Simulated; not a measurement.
# NbRh (P4/mmm): a series of runs

Runs on NbRh. Level: PBE. Tasks: single point.

All numbers are computed with an electronic-structure code; they aren't measurements. Logs are shortened: lines on timing, memory, paths and dates and some standing lists are left out, and cuts for length are marked.

**1. Starting point**

It takes space group P4/mmm (No. 123, tetragonal). The conventional cell has a = 2.842 Å, b = 2.842 Å, c = 3.809 Å, α = 90.00°, β = 90.00°, γ = 90.00°. Around Rh (site symmetry 4/mmm) lie 8 Nb at 2.77 Å and 4 Rh at 2.84 Å. Nb (site symmetry 4/mmm) is surrounded by 8 Rh at 2.77 Å and 4 Nb at 2.84 Å.

**2. Single point, PBE**

File input.yaml:

```yaml
crystal:
  lattice:
    - [2.842, 0.0, 0.0]
    - [0.0, 2.842, 0.0]
    - [0.0, 0.0, 3.809]
  atoms:
    - { symbol: Rh, position: [0.5, 0.5, 0.5] }
    - { symbol: Nb, position: [0.0, 0.0, 0.0] }
hamiltonian:
  xc: pbe
  pseudopotentials: { kind: paw }
kpoints:
  mp_grid: { grid: [9, 9, 7] }
scf:
  occupations: { method: gaussian, width: 0.018 }
output:
  forces: true
  stress: true
  eigenvalues: true
```

Potentials or basis: built-in PAW.

Started as:

```bash
dft run input.yaml --threads 2 --pin off --max-ram 5632MiB --backend cpu --events-out ev --progress --plain --runs-dir out
```

The log of the run:

```text
Warning: RAYON_NUM_THREADS=2 ignored (pool sized by the plan → 2); use --threads N
Engine: dft, aarch64-unknown-linux-gnu
Pseudopotentials: kind: paw
Pseudopotential: Rh, paw, valence charge 17, recommended cutoff 420 eV (normal), Rh.paw
Pseudopotential: Nb, paw, valence charge 13, recommended cutoff 420 eV (normal), Nb.paw
Functional definition: PBE
  parameter kappa = 0.804
  parameter beta = 0.06672455060314922
  exchange = pbe_x(kappa = kappa, mu = beta*pi^2/3)
  correlation = pbe_c(beta = beta)
Crystal: 2 atoms, lattice volume = 30.765 Å³
Basis set: ecut = 420 eV, 617 PW (Γ), exchange–correlation on 40×40×54 points (8 copies of the dense FFT grid, shifted against one another)
Bands: 19, of which v1, the nominal top of the filled ones, is band 15 counted from 1 (14 counted from 0)
Symmetry: 16 space group operations
Space group: P4/mmm (ITA 123), of the structure as read, at distance tolerance 3.1e-5 Å
k-points: 60 of 567
Non-local potential: Rh, projectors of the file, l = 0: 3, l = 1: 2, l = 2: 2, l = 3: 1
Non-local potential: Nb, projectors of the file, l = 0: 3, l = 1: 2, l = 2: 2, l = 3: 1
PAW form: soft (Blöchl's): semilocal exchange-correlation on the pseudo side does not see the compensation charge
PAW one-centre angular grid: Rh, 590 points (default); XC on 64 Gauss nodes
PAW one-centre angular grid: Nb, 590 points (default); XC on 64 Gauss nodes
Initial density: superposition of atomic densities (neutral atoms: chi_scale 0, normalization atom), corrected by the library's trained network
Initial wavefunctions: pseudopotential atomic-orbital guess
Functional: x = pbe(κ = 0.804, μ = 0.2195149727645171), c = pbe(β = 0.06672455060314922)
SCF iter   1: F=—  HF=-10956.001774 eV  |F-HF|=—  |Δ(HF+E_count)|=         —  Δρ=8.61e-3  dr2=3.37e-2  ethr=1.77e-3  ⟨swp⟩=5.1  Hψ=4786  notcnv=0
preconditioner: auto → none  [insulator: Δε(μ)=0.033 eV  Ē_g=5.300 eV  σ=0.018 eV  W_gap=0.81  n_scr=6 (ndim 8)  ℏωp=25.0 eV  f_vac=0.000  D(μ)=0.77/eV (n_scr^D=2)  ε∞_Penn≈23.3]
SCF iter   2: F=—  HF=-10955.999807 eV  |F-HF|=—  |Δ(HF+E_count)|=   1.97e-3  Δρ=2.76e-3  dr2=3.84e-3  ethr=1.12e-4  ⟨swp⟩=1.9  Hψ=1811  notcnv=0  defer=17
SCF iter   3: F=—  HF=-10955.999463 eV  |F-HF|=—  |Δ(HF+E_count)|=   3.45e-4  Δρ=8.28e-4  dr2=3.13e-4  ethr=1.28e-5  ⟨swp⟩=1.6  Hψ=1238  notcnv=0  defer=17
SCF iter   4: F=—  HF=-10955.999439 eV  |F-HF|=—  |Δ(HF+E_count)|=   2.37e-5  Δρ=1.03e-4  dr2=1.88e-6  ethr=1.04e-6  ⟨swp⟩=1.9  Hψ=1253  notcnv=0  defer=17
SCF iter   5: F=—  HF=-10955.999448 eV  |F-HF|=—  |Δ(HF+E_count)|=   8.75e-6  Δρ=2.10e-5  dr2=4.44e-8  ethr=6.27e-9  ⟨swp⟩=2.4  Hψ=1698  notcnv=0  defer=17
SCF iter   6: F=-10955.999448 eV  HF=-10955.999448 eV  |F-HF|=7.57e-10  |Δ(HF+E_count)|=   1.67e-8  Δρ=3.11e-6  dr2=1.75e-9  ethr=1.48e-10  ⟨swp⟩=2.6  Hψ=4021  notcnv=0
SCF 1 converged in 6 iterations: F = -10955.999448 eV  dr2 = 1.75e-9
SCF converged after 6 iterations
Free energy (F): -10955.999448 eV
Harris-Foulkes:  -10955.999448 eV  (|F-HF|=7.57e-10)
Internal energy: -10955.999447 eV  (E = F + TS)
E sigma→0 (E₀):  -10955.999447 eV
Entropy (-TS):   -0.000001 eV (-0.000 meV/atom)
Fermi energy:    20.656763 eV
--- Per-component energies (eV) ---
  E_band       = -148.632723
  E_kinetic    = 970.793395
  E_local      = -2367.837602  (includes V_loc(G=0)·N_el)
  E_nonlocal   = 473.320525
  E_hartree    = 823.683770
  E_xc         = -398.996542
  E_vxc        = -493.599774  (∫ρ·V_xc dr)
  E_paw        = -6660.158126  (= ΣΔE_a)
  E_vpaw       = -378.677104  (= ΣTr[D̂ρ^β])
  E_aug_tail   = 0.000870  (compensation charges beyond the density's cutoff)
  E_ewald      = -3796.805736
  E_smearing   = -0.000001  (= −TS)
  E_closure    = 0.000000  (closes the sum)
  Σ components = -10955.999448   (vs F -10955.999448, Δ=0.00e0)
--- Forces (eV/Å), atoms counted from 1 ---
  atom   1  Rh     0.00000000    -0.00000000     0.00000000
  atom   2  Nb    -0.00000000     0.00000000     0.00000000
  max |Σ_I F_I| component: 4.40e-29 eV/Å
--- Stress (GPa, compression-positive) ---
        5.879183       0.000000       0.000000
        0.000000       5.879183       0.000000
        0.000000       0.000000       9.988700
  P = ⅓ Tr σ = 7.2490 GPa (72.490 kbar)
--- Band table (eV; the first three rows and the last of 60) ---
  k-point 0: bands = ["-57.8050", "-34.1658", "-25.7573", "-25.5720", "-25.5720", "-10.2460", "-9.7185", "-9.7185", "13.5977", "15.1689", "15.6493", "18.4040", "18.4040", "19.7339", "19.9590", "21.8783", "24.8352", "24.8352", "25.0783"]
  k-point 1: bands = ["-57.8049", "-34.1667", "-25.7549", "-25.5717", "-25.5717", "-10.2652", "-9.7199", "-9.7199", "13.8973", "15.3464", "15.7694", "18.5121", "18.5121", "19.4915", "19.9891", "21.5546", "24.3672", "24.3672", "24.4446"]
  k-point 2: bands = ["-57.8048", "-34.1686", "-25.7496", "-25.5712", "-25.5712", "-10.3083", "-9.7230", "-9.7230", "14.7149", "15.7988", "16.0996", "18.7950", "18.7950", "18.9020", "20.0591", "20.6074", "23.0743", "23.4293", "23.4293"]
  k-point 59: bands = ["-57.7686", "-33.9445", "-25.7675", "-25.7669", "-25.7139", "-10.5568", "-10.5561", "-10.1087", "16.5419", "16.9617", "17.2889", "17.4084", "18.8468", "18.9435", "19.6650", "21.2582", "23.4742", "26.1070", "29.1941"]
```

Run time: 0.79 s. Hardware: 2 threads of Arm Neoverse V2, shared host; peak memory 0.31 GiB.

Results:

```
Free energy : -10955.9994 eV
Pressure    : 7.2 GPa
```

Stress tensor (GPa, compression positive):
```
5.88 0.00 0.00
0.00 5.88 0.00
0.00 0.00 9.99
```

**3. Single point, PBE**

input.yaml, as its differences from that of step 2:

```diff
@@ -14,3 +14,3 @@
 scf:
-  occupations: { method: gaussian, width: 0.018 }
+  occupations: { method: gaussian, width: 0.019 }
 output:
```

Potentials or basis: built-in PAW.

Started as:

```bash
dft run input.yaml --threads 2 --pin off --max-ram 5632MiB --backend cpu --events-out ev --progress --plain --runs-dir out
```

Run time: 0.78 s. Hardware: 2 threads of Arm Neoverse V2, shared host; peak memory 0.31 GiB.

It converged, with:

```
Free energy : -10955.9994 eV
Pressure    : 7.2 GPa
```

Stress tensor (GPa, compression positive):
```
5.88 0.00 0.00
0.00 5.88 0.00
0.00 0.00 9.99
```

Levels at points of the mesh, in eV from the Fermi level:
```csv
k point,band 12,band 13,band 14,band 15,band 16,band 17,band 18,band 19
"(0.00, 0.00, 0.00)",-2.25,-2.25,-0.92,-0.70,1.22,4.18,4.18,4.42
```

**4. Single point, PBE**

input.yaml, as its differences from that of step 3:

```diff
@@ -14,3 +14,3 @@
 scf:
-  occupations: { method: gaussian, width: 0.019 }
+  occupations: { method: gaussian, width: 0.02 }
 output:
```

Potentials or basis: built-in PAW.

Started as:

```bash
dft run input.yaml --threads 2 --pin off --max-ram 5632MiB --backend cpu --events-out ev --progress --plain --runs-dir out
```

The log of the run:

```text
Warning: RAYON_NUM_THREADS=2 ignored (pool sized by the plan → 2); use --threads N
[... 9 set-up lines as earlier in the session ...]
Crystal: 2 atoms, lattice volume = 30.765 Å³
Basis set: ecut = 420 eV, 617 PW (Γ), exchange–correlation on 40×40×54 points (8 copies of the dense FFT grid, shifted against one another)
Bands: 19, of which v1, the nominal top of the filled ones, is band 15 counted from 1 (14 counted from 0)
[... 34 lines left out ...]
  E_vxc        = -493.599771  (∫ρ·V_xc dr)
  E_paw        = -6660.158100  (= ΣΔE_a)
  E_vpaw       = -378.677071  (= ΣTr[D̂ρ^β])
  E_aug_tail   = 0.000870  (compensation charges beyond the density's cutoff)
  E_ewald      = -3796.805736
  E_smearing   = -0.000004  (= −TS)
  E_closure    = 0.000000  (closes the sum)
  Σ components = -10955.999448   (vs F -10955.999448, Δ=0.00e0)
--- Forces (eV/Å), atoms counted from 1 ---
  atom   1  Rh     0.00000000    -0.00000000     0.00000000
  atom   2  Nb    -0.00000000    -0.00000000     0.00000000
  max |Σ_I F_I| component: 4.24e-29 eV/Å
--- Stress (GPa, compression-positive) ---
        5.879033       0.000000       0.000000
        0.000000       5.879033       0.000000
        0.000000       0.000000       9.988727
  P = ⅓ Tr σ = 7.2489 GPa (72.489 kbar)
--- Band table (eV; the first three rows and the last of 60) ---
  k-point 0: bands = ["-57.8050", "-34.1658", "-25.7572", "-25.5720", "-25.5720", "-10.2460", "-9.7185", "-9.7185", "13.5977", "15.1689", "15.6493", "18.4040", "18.4040", "19.7340", "19.9590", "21.8783", "24.8352", "24.8352", "25.0783"]
  k-point 1: bands = ["-57.8049", "-34.1666", "-25.7549", "-25.5717", "-25.5717", "-10.2652", "-9.7198", "-9.7198", "13.8973", "15.3464", "15.7694", "18.5121", "18.5121", "19.4915", "19.9891", "21.5546", "24.3672", "24.3672", "24.4446"]
  k-point 2: bands = ["-57.8048", "-34.1686", "-25.7496", "-25.5712", "-25.5712", "-10.3083", "-9.7230", "-9.7230", "14.7149", "15.7989", "16.0996", "18.7950", "18.7950", "18.9020", "20.0591", "20.6074", "23.0743", "23.4293", "23.4293"]
  k-point 59: bands = ["-57.7686", "-33.9445", "-25.7675", "-25.7669", "-25.7139", "-10.5568", "-10.5561", "-10.1087", "16.5419", "16.9617", "17.2889", "17.4084", "18.8468", "18.9435", "19.6650", "21.2582", "23.4742", "26.1070", "29.1941"]
```

Run time: 0.79 s. Hardware: 2 threads of Arm Neoverse V2, shared host; peak memory 0.31 GiB.

What came out:

| Property | Result |
| --- | --- |
| Free energy | -10955.9994 eV |
| Pressure | 7.2 GPa |

**5. Summary**

| smearing | pressure (GPa) |
| --- | --- |
| gaussian 0.018 eV | 7.2 |
| gaussian 0.019 eV | 7.2 |
| gaussian 0.02 eV | 7.2 |

Alike in all rows: task single point; level PBE; potentials or basis built-in PAW; no spin polarisation; cell as given; k mesh 9 × 9 × 7; cutoff (eV) 420.

Absolute energies hang on the potentials; compare differences alone.
